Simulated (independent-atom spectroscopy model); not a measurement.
**Data sheet for NbCu₃Te₄ from an independent-atom model**

Density 6.19 g/cm³ (from a DFT-relaxed cell); formula mass 794 g/mol; mass fractions Nb 11.7 %, Cu 24.0 %, Te 64.3 %.

**Neutron scattering length density.** Calculated from tabulated bound coherent scattering lengths (real part) and cross sections, with absorption scaled as 1/v; nuclear scattering only.

Wavelength 6 Å.

- Scattering length density: 2.49 × 10⁻⁶ Å⁻²
- Critical q: 0.0112 Å⁻¹
- Absorption coefficient: 0.490 cm⁻¹
- Incoherent coefficient: 0.00945 cm⁻¹
- N × coherent cross section (no crystal structure): 0.214 cm⁻¹
- 1/e length, absorption and incoherent: 20.0 mm
- X-ray scattering length density at Cu Kα (rₑNΣf₁, Henke): 43.6 × 10⁻⁶ Å⁻²

**Ion backscattering.** Calculated for a thin film: kinematic factor at the mean atomic weight, Rutherford cross section in the laboratory frame with L'Ecuyer screening, area = atoms × cross section. Energy loss, isotope splitting and nuclear resonances are left out, resolution is ideal, and atoms about as light as the ion give no peak.

Conditions: 1 MeV ⁴He ions, scattering angle 120°.

```tsv
energy (keV)	assignment	relative intensity	kinematic factor	cross section (b/sr)
828	Cu	23.5	0.8276	7.64
879	Nb	15.6	0.8787	15.2
910	Te	100.0	0.9102	24.4
```
